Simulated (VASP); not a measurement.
## TlCl: band structure with AM05

The system is TlCl.

```
Tl Cl
1.0
     0.00000    3.21955    3.21955
     3.21955    0.00000    3.21955
     3.21955    3.21955    0.00000
Tl Cl
1 1
Direct
  0.00000 0.00000 0.00000
  0.50000 0.50000 0.50000
```

The cell comes from a database or a generator and needn't be the stable form of this composition.

```
Program                : VASP 6.6.1
Task                   : band structure
Functional             : AM05
Potentials or basis    : VASP PAW PBE potentials, release 64 (Tl_d, Cl)
Cutoff                 : 520 eV
k mesh                 : 7 × 7 × 7
Occupations            : fermi-dirac, width 0.05 eV
Spin                   : no spin polarisation
Further INCAR settings : ALGO = Normal; EDIFF = 1e-06; NBANDS = 17
```

The pressure is -0.1 GPa, the band gap on the k mesh is 2.73 eV, direct and the band gap along the path is 2.44 eV, direct.

Levels at the corners of the path, in eV from the valence-band top:
```
point  band 6  band 7  band 8  band 9  band 10  band 11  band 12  band 13  band 14  band 15
    Γ   -9.77   -4.03   -1.81   -1.81    -1.81     6.89     6.89     6.89     8.99     8.99
    X   -9.65   -3.57   -3.02   -2.26    -2.26     5.04     6.23     6.23     6.60    11.59
    X   -9.65   -3.57   -3.02   -2.26    -2.26     5.04     6.23     6.23     6.60    11.59
    W   -9.67   -4.17   -2.65   -2.65    -0.92     4.40     5.09     5.09     9.86     9.86
    W   -9.67   -4.17   -2.65   -2.65    -0.92     4.40     5.09     5.09     9.86     9.86
    K   -9.68   -4.25   -2.81   -2.03    -1.33     4.40     5.01     5.57     8.29    12.00
    K   -9.68   -4.25   -2.81   -2.03    -1.33     4.40     5.01     5.57     8.29    12.00
    Γ   -9.77   -4.03   -1.81   -1.81    -1.81     6.89     6.89     6.89     8.99     8.99
    Γ   -9.77   -4.03   -1.81   -1.81    -1.81     6.89     6.89     6.89     8.99     8.99
    L   -9.74   -5.03   -1.64   -1.64     0.00     2.44     4.76     4.76     9.53    11.63
    L   -9.74   -5.03   -1.64   -1.64     0.00     2.44     4.76     4.76     9.53    11.63
    U   -9.68   -4.25   -2.81   -2.03    -1.33     4.40     5.01     5.57     8.29    12.00
    U   -9.68   -4.25   -2.81   -2.03    -1.33     4.40     5.01     5.57     8.29    12.00
    W   -9.67   -4.17   -2.65   -2.65    -0.92     4.40     5.09     5.09     9.86     9.86
    W   -9.67   -4.17   -2.65   -2.65    -0.92     4.40     5.09     5.09     9.86     9.86
    L   -9.74   -5.03   -1.64   -1.64     0.00     2.44     4.76     4.76     9.53    11.63
    L   -9.74   -5.03   -1.64   -1.64     0.00     2.44     4.76     4.76     9.53    11.63
    K   -9.68   -4.25   -2.81   -2.03    -1.33     4.40     5.01     5.57     8.29    12.00
    U   -9.68   -4.25   -2.81   -2.03    -1.33     4.40     5.01     5.57     8.29    12.00
    X   -9.65   -3.57   -3.02   -2.26    -2.26     5.04     6.23     6.23     6.60    11.59
```

Wall time 54 s on 1 thread of Intel(R) Xeon(R) 6975P-C (Granite Rapids), with other jobs on the host, peak memory 0.2 GiB.

Caveat: the PAW data sets were made with another functional, which shifts forces and pressure a little; spin-orbit coupling is left out, which as a rule narrows the gap of such compounds by several tenths of an eV; the mesh misses the band edges, which the band path finds closer together. AM05 gaps usually lie below the measured ones, often by a third to a half.
